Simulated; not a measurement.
Runs of the program on TiSe. The structure is hexagonal, space group P6_3/mmc (No. 194). The conventional cell has a = 3.559 Å, b = 3.559 Å, c = 6.220 Å, α = 90.00°, β = 90.00°, γ = 120.00°. Se (site symmetry -6m2) has 6 Ti at 2.58 Å as nearest neighbours. Ti (site symmetry -3m) is surrounded by 6 Se at 2.58 Å.

```csv
task,level,cell,cutoff (eV),smearing,points for each segment of the path,gap on the mesh (eV),pressure (GPa),relaxed volume (Å³/atom)
relaxation of cell and atoms,PBE,relaxed,420,fermi-dirac 0.05 eV,-,none,0.0,17.25
band structure,PBE,as given,420,fermi-dirac 0.05 eV,14,none,4.6,-
single point,PBE,as given,420,gaussian 0.011 eV,-,none,4.5,-
band structure,r2SCAN,as given,500,fermi-dirac 0.05 eV,14,none,3.8,-
single point,PBE,as given,420,gaussian 0.012 eV,-,none,4.5,-
relaxation of cell and atoms,BLYP,relaxed,420,fermi-dirac 0.05 eV,-,none,0.0,(a)
```

Alike in all rows: potentials or basis built-in PAW; no spin polarisation; k mesh 9 × 9 × 5.

**Question.** Fill in the values left out.

**Answer.** (a) 18.44.

Caveats: the plane-wave basis is chosen anew once the cell has moved, so the energies of steps on either side of that aren't comparable (some runs); the PAW data sets come from PBE, with cores solved anew for the run's functional, which leaves a small shift of forces and pressure (some runs).

A k mesh can miss the band edges, and the runs leave out spin-orbit coupling on Se.

A gap of «none» marks a metal or a gap under the smearing width.

Wall times with 4 atoms in the input: PBE single point (2 runs), 2.6 to 3.3 s each; PBE band structure, 7.4 s; r2SCAN band structure, 13 s; BLYP cell relaxation, 26 s; PBE cell relaxation, 27 s. They ran on one thread of Intel Xeon at 2.3 GHz. Each time covers all that its run computed. The hosts were shared with other jobs. The program was a development build.
